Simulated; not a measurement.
# Ta2C: LAPW beside PAW

Does the method matter for Ta2C? The same cell, functional and mesh are run with all-electron LAPW, frozen-core PAW and all-electron PAW on datasets made for the crystal.

Program: an electronic-structure code. Level of theory: DFT LDA, scalar-relativistic. These are calculated values, not measurements.

## 1. The structure to begin with

The structure is trigonal, space group P-3m1 (No. 164). Conventional cell: a = 3.106 Å, b = 3.106 Å, c = 4.946 Å, α = 90.00°, β = 90.00°, γ = 120.00°. Around Ta (site symmetry 3m) lie 3 C at 2.18 Å. Around C (site symmetry -3m) lie 6 Ta at 2.18 Å.

Coordinates:

```cif
data_structure
_symmetry_space_group_name_H-M 'P-3m1'
_symmetry_Int_Tables_number 164
_cell_length_a 3.1059
_cell_length_b 3.1059
_cell_length_c 4.9464
_cell_angle_alpha 90.000
_cell_angle_beta 90.000
_cell_angle_gamma 120.000
_cell_volume 41.32
loop_
_atom_site_label
_atom_site_type_symbol
_atom_site_symmetry_multiplicity
_atom_site_Wyckoff_symbol
_atom_site_fract_x
_atom_site_fract_y
_atom_site_fract_z
_atom_site_occupancy
Ta1 Ta 2 d 0.33333 0.66667 0.25201 1
C1 C 1 a 0.00000 0.00000 0.00000 1
```

The file gives the conventional cell by its symmetry; the runs use the cell typed in the input.

The geometry is a database entry used as it stands. It may stem from high pressure or temperature, or be incomplete, so it serves as a test cell.

Atoms are numbered in the order of the input: Ta1, Ta2, C3.

## 2. All-electron LAPW

input.yaml

```yaml
crystal:
  lattice:
    - [3.1059007354, 0.0, 0.0]
    - [-1.5529503677, 2.6897889385, 0.0]
    - [0.0, 0.0, 4.9464]
  atoms:
    - { symbol: Ta, position: [0.3333333333, 0.6666666667, 0.25201] }
    - { symbol: Ta, position: [0.6666666667, 0.3333333333, 0.74799] }
    - { symbol: C, position: [0.0, 0.0, 0.0] }
kpoints:
  mp_grid: { grid: [15, 15, 8] }
  band_path:
    path:
      - [0.0, 0.0, 0.0]
      - [0.5, 0.0, 0.0]
      - [0.3333333333, 0.3333333333, 0.0]
      - [0.0, 0.0, 0.0]
      - [0.0, 0.0, 0.5]
      - [0.5, 0.0, 0.5]
      - [0.3333333333, 0.3333333333, 0.5]
      - [0.0, 0.0, 0.5]
      - [0.5, 0.0, 0.5]
    npoints: 14
scf:
  occupations: { method: fermi_dirac, width: 0.03 }
hamiltonian:
  xc: lda
  pseudopotentials: { kind: all_electron, lapw: { basis_error: 0.001 } }
output:
  forces: true
  stress: true
  eigenvalues: true
  populations: true
  dos: { projected: true, de: 0.2, e_range: [-14, 8] }
```

The run is started by

```console
dft run input.yaml --threads 1 --pin off --max-ram 4096MiB --backend cpu --events-out ev --progress --plain --runs-dir out
```

Standard output:

```text
Ta: projections on atomic orbitals take those of the free atom 1s2 2s2 2p6 3s2 3p6 3d10 4s2 4p6 4d10 4f14 5s2 5p6 5d3 6s2, of charge +0.00 (hamiltonian.pseudopotentials.projection_atoms)
C: projections on atomic orbitals take those of the free atom 1s2 2s2 2p2, of charge +0.00 (hamiltonian.pseudopotentials.projection_atoms)
LAPW: plane waves up to 9.499 Å⁻¹, error target 1.0e-3 eV per atom; small_component_spin mean_spin; C in spheres of 0.894 Å, 6 of its electrons in bands, Dirac shells []; Ta in spheres of 1.290 Å, 43 of its electrons in bands, Dirac shells []
Engine: dft
Pseudopotentials: kind: all_electron
Pseudopotential: Ta, LAPW, valence charge 43, Koelling and Harmon's equation, gaussian nucleus
Pseudopotential: C, LAPW, valence charge 6, Koelling and Harmon's equation, gaussian nucleus
Functional definition: SPW92
  exchange = slater_x
  correlation = pw_c
Crystal: 3 atoms, lattice volume = 41.323 Å³
Basis set: ecut = 343.79334386216146 eV, 603 PW (Γ), exchange–correlation at level 2
Bands: 56, of which v1, the nominal top of the filled ones, is band 46 counted from 1 (45 counted from 0)
Symmetry: 12 space group operations
Space group: P-3m1 (ITA 164), of the structure as read, at distance tolerance 3.5e-5 Å
k-points: 192 of 1800
Non-local potential: Ta, projectors of the file, none
Non-local potential: C, projectors of the file, none
Initial density: superposition of atomic densities (chi_scale 0.1, normalization cell, long waves kept (reshape's long-wave potential 0.05 eV rms))
Initial wavefunctions: plane waves of lowest kinetic energy (no species holds an atomic orbital)
Functional: x = slater, c = lda
iter 1 solved again at ethr=7.79e-3 eV; its pass at ethr=1.00e-1 eV (dr2=7.17e0 eV) is discarded
SCF iter   1: F=—  HF=-849672.550741 eV  |F-HF|=—  |Δ(HF+E_count)|=         —  Δρ=1.05e-1  dr2=7.17e0  ethr=7.79e-3  ⟨swp⟩=2.0  Hψ=65537  notcnv=0
preconditioner: auto → Kerker (q_TF=auto, 3.118 Å⁻¹)  [metal: Δε(μ)=0.010 eV  Ē_g=23.724 eV  σ=0.030 eV  W_gap=0.09  n_scr=22 (ndim 8)  ℏωp=42.4 eV  f_vac=0.000  D(μ)=0.62/eV (n_scr^D=2)]
iter 2 solved again at ethr=7.49e-4 eV; its pass at ethr=7.79e-3 eV (dr2=6.89e-1 eV) is discarded
SCF iter   2: F=—  HF=-849670.330285 eV  |F-HF|=—  |Δ(HF+E_count)|=    2.22e0  Δρ=3.23e-2  dr2=6.89e-1  ethr=7.49e-4  ⟨swp⟩=2.0  Hψ=55303  notcnv=0
SCF iter   3: F=—  HF=-849670.232390 eV  |F-HF|=—  |Δ(HF+E_count)|=         —  Δρ=2.36e-2  dr2=3.92e-1  ethr=7.49e-4  ⟨swp⟩=2.0  Hψ=30757  notcnv=0
the basis was enlarged: its passes take 398.7 KiB over the memory plan, 1 of 1 planned eigensolver slots
SCF iter   4: F=—  HF=-849670.186914 eV  |F-HF|=—  |Δ(HF+E_count)|=   4.55e-2  Δρ=9.51e-3  dr2=7.00e-2  ethr=4.26e-4  ⟨swp⟩=2.1  Hψ=32768  notcnv=0
SCF iter   5: F=—  HF=-849670.150199 eV  |F-HF|=—  |Δ(HF+E_count)|=   3.67e-2  Δρ=3.05e-3  dr2=4.06e-3  ethr=7.61e-5  ⟨swp⟩=2.8  Hψ=33907  notcnv=0
SCF iter   6: F=—  HF=-849670.149879 eV  |F-HF|=—  |Δ(HF+E_count)|=   3.21e-4  Δρ=1.17e-3  dr2=7.56e-4  ethr=4.41e-6  ⟨swp⟩=2.0  Hψ=31601  notcnv=0
SCF iter   7: F=—  HF=-849670.149798 eV  |F-HF|=—  |Δ(HF+E_count)|=   8.03e-5  Δρ=3.34e-4  dr2=7.05e-5  ethr=8.22e-7  ⟨swp⟩=2.0  Hψ=31601  notcnv=0
SCF iter   8: F=—  HF=-849670.149773 eV  |F-HF|=—  |Δ(HF+E_count)|=   2.55e-5  Δρ=7.34e-5  dr2=2.29e-6  ethr=7.67e-8  ⟨swp⟩=2.8  Hψ=32133  notcnv=0
SCF iter   9: F=—  HF=-849670.149772 eV  |F-HF|=—  |Δ(HF+E_count)|=   9.79e-7  Δρ=3.77e-5  dr2=6.14e-7  ethr=2.49e-9  ⟨swp⟩=2.0  Hψ=31600  notcnv=0
SCF iter  10: F=—  HF=-849670.149772 eV  |F-HF|=—  |Δ(HF+E_count)|=   8.41e-8  Δρ=1.70e-5  dr2=1.23e-7  ethr=6.67e-10  ⟨swp⟩=2.8  Hψ=32173  notcnv=0
SCF iter  11: F=-849670.149772 eV  HF=-849670.149772 eV  |F-HF|=3.38e-9  |Δ(HF+E_count)|=   6.74e-8  Δρ=3.40e-6  dr2=5.18e-9  ethr=1.34e-10  ⟨swp⟩=2.0  Hψ=31600  notcnv=0
SCF 1 converged in 11 iterations: F = -849670.149772 eV  dr2 = 5.18e-9
NSCF: frozen V_eff on 113 k-points
SCF converged after 11 iterations
Free energy (F): -849670.149772 eV
Harris-Foulkes:  -849670.149772 eV  (|F-HF|=3.38e-9)
Internal energy: -849670.147745 eV  (E = F + TS)
E sigma→0 (E₀):  -849670.148758 eV
Entropy (-TS):   -0.002027 eV (-0.676 meV/atom)
Fermi energy:    23.553251 eV
--- Per-component energies (eV) ---
  E_band       = -8706.767966
  E_kinetic    = 948081.636161
  E_xc         = -16882.911880
  E_electrostatic = -1780868.872026  (all electrons and nuclei)
  E_smearing   = -0.002027  (= −TS)
  E_closure    = 0.000000  (closes the sum)
  E_atoms      = -849636.508324  (free atoms, spherical and without spin; not in F)
  Σ components = -849670.149772   (vs F -849670.149772, Δ=0.00e0)
  Basis errors (estimates in eV, not in F): energy 3.8e-4 per atom: plane waves 3.5e-4 (2.0e-4 summed), levels above the bands 9.4e-175, relativity 1.2e-8, radial functions 2.9e-5, core shells 3.5e-7; eigenvalues (radial functions only) 8.4e-6; not estimated: angular momenta, meshes, grids; target (lapw.basis_error) 1.0e-3; muffin-tin radii C 0.894 Å, Ta 1.290 Å
--- Forces (eV/Å), atoms counted from 1 ---
  atom   1  Ta    -0.00000000     0.00000000    -0.08812484
  atom   2  Ta     0.00000000    -0.00000000     0.08812484
  atom   3  C      0.00000000     0.00000000     0.00000000
  max |Σ_I F_I| component: 3.70e-17 eV/Å
--- Stress (GPa, compression-positive) ---
       -8.112044       0.000000      -0.000000
        0.000000      -8.112044      -0.000000
        0.000000      -0.000000      -8.956434
  P = ⅓ Tr σ = -8.3935 GPa (-83.935 kbar)
--- Band table (eV; the first three rows and the last of 192) ---
  k-point 0: bands = ["-370.6438", "-370.6438", "-370.6438", "-370.6438", "-370.6293", "-370.6293", "-239.0697", "-192.7325", "-192.7325", "-192.7325", "-192.7325", "-192.7138", "-192.7138", "-192.7138", "-192.7138", "-192.7130", "-192.7130", "-44.2215", "-44.1539", "-11.2099", "-10.5286", "-10.5286", "-10.4168", "-10.4168", "-10.3341", "3.9384", "3.9436", "3.9625", "3.9625", "3.9639", "3.9751", "3.9751", "3.9836", "3.9836", "3.9905", "3.9932", "3.9954", "4.0046", "4.0046", "10.7509", "16.7676", "19.9829", "19.9829", "20.6604", "23.5268", "24.0414", "24.0414", "24.6645", "24.6645", "25.9003", "25.9003", "26.4423", "31.0699", "32.1538", "32.1538", "34.0887"]
  k-point 1: bands = ["-370.6438", "-370.6438", "-370.6438", "-370.6438", "-370.6293", "-370.6293", "-239.0697", "-192.7325", "-192.7325", "-192.7325", "-192.7325", "-192.7138", "-192.7138", "-192.7138", "-192.7138", "-192.7130", "-192.7130", "-44.2189", "-44.1565", "-11.1788", "-10.5244", "-10.5244", "-10.4211", "-10.4211", "-10.3695", "3.9380", "3.9432", "3.9610", "3.9610", "3.9653", "3.9734", "3.9734", "3.9862", "3.9862", "3.9898", "3.9933", "3.9953", "4.0054", "4.0054", "10.8169", "16.6573", "19.9434", "19.9434", "20.7503", "23.3523", "23.8916", "23.8916", "24.8254", "24.8254", "26.1414", "26.1414", "26.6784", "30.5346", "31.7688", "31.7688", "34.7183"]
  k-point 2: bands = ["-370.6438", "-370.6438", "-370.6438", "-370.6438", "-370.6293", "-370.6293", "-239.0697", "-192.7325", "-192.7325", "-192.7325", "-192.7325", "-192.7138", "-192.7138", "-192.7138", "-192.7138", "-192.7130", "-192.7130", "-44.2116", "-44.1639", "-11.0899", "-10.5124", "-10.5124", "-10.4690", "-10.4331", "-10.4331", "3.9375", "3.9419", "3.9586", "3.9586", "3.9690", "3.9691", "3.9691", "3.9877", "3.9920", "3.9920", "3.9935", "3.9951", "4.0067", "4.0067", "10.9853", "16.3847", "19.8546", "19.8546", "21.0094", "22.9466", "23.5897", "23.5897", "25.3241", "25.3241", "26.6071", "26.6071", "27.1928", "29.6821", "30.8667", "30.8667", "35.2427"]
  k-point 191: bands = ["-370.6438", "-370.6438", "-370.6438", "-370.6438", "-370.6293", "-370.6293", "-239.0697", "-192.7325", "-192.7325", "-192.7325", "-192.7325", "-192.7138", "-192.7138", "-192.7138", "-192.7138", "-192.7130", "-192.7130", "-44.1468", "-44.1468", "-11.0373", "-11.0373", "-10.9213", "-10.8808", "-10.4912", "-10.4912", "3.9539", "3.9539", "3.9674", "3.9752", "3.9752", "3.9773", "3.9779", "3.9789", "3.9789", "3.9825", "3.9828", "3.9828", "3.9992", "3.9992", "12.7459", "17.8727", "17.8727", "19.4745", "22.0642", "22.4807", "22.4807", "24.7933", "25.9145", "25.9145", "28.6352", "28.6352", "30.9735", "31.2257", "31.2257", "31.5859", "36.3946"]
--- Löwdin populations: 3 sites ---
  site symbol       q [e]
     0     Ta     72.5660
     1     Ta     72.5660
     2      C      6.6999
  spilling = 0.001106 (of n_electrons = 152.000000)
```

Wall time 3.3 min (1 thread of Arm Neoverse V2, shared host); peak memory 1.2 GiB.

Read from it: pressure -8.39 GPa; no gap; largest force 0.088 eV/Å.

At the corners of the path (eV, zero at the Fermi level):

```tsv
point	band 43	band 44	band 45	band 46	band 47	band 48	band 49
Γ	-3.57	-2.89	-0.03	0.49	0.49	1.11	1.11
M	-3.97	-3.67	-1.72	-0.22	3.29	3.41	4.60
K	-3.81	-2.47	-1.74	-1.74	2.55	2.55	3.62
Γ	-3.57	-2.89	-0.03	0.49	0.49	1.11	1.11
A	-3.81	-1.76	-1.52	-0.29	-0.29	2.91	2.91
L	-3.54	-2.50	-1.07	-0.93	1.55	1.56	4.23
H	-4.08	-1.49	-1.07	-1.07	1.24	2.36	2.36
A	-3.81	-1.76	-1.52	-0.29	-0.29	2.91	2.91
L	-3.54	-2.50	-1.07	-0.93	1.55	1.56	4.23
```

States per cell in windows of 1 eV (zero at the Fermi level; grid of 0.20 eV, so sharp peaks spill over the borders):

```tsv
from	to	total	Ta 5d	C 2p	Ta 6s
-10	-9	0.00	0.00	0.00	0.00
-9	-8	0.00	0.00	0.00	0.00
-8	-7	0.03	0.01	0.01	0.01
-7	-6	1.11	0.41	0.45	0.20
-6	-5	1.10	0.43	0.48	0.14
-5	-4	2.35	1.00	1.17	0.11
-4	-3	1.57	0.81	0.72	0.01
-3	-2	1.55	1.18	0.09	0.19
-2	-1	2.43	1.92	0.18	0.20
-1	0	1.79	1.41	0.12	0.13
0	1	0.96	0.89	0.05	0.01
1	2	1.36	1.22	0.10	0.01
2	3	2.20	1.86	0.23	0.05
3	4	2.60	2.20	0.28	0.05
4	5	2.32	1.95	0.22	0.08
```

[end of part 1 of 2]
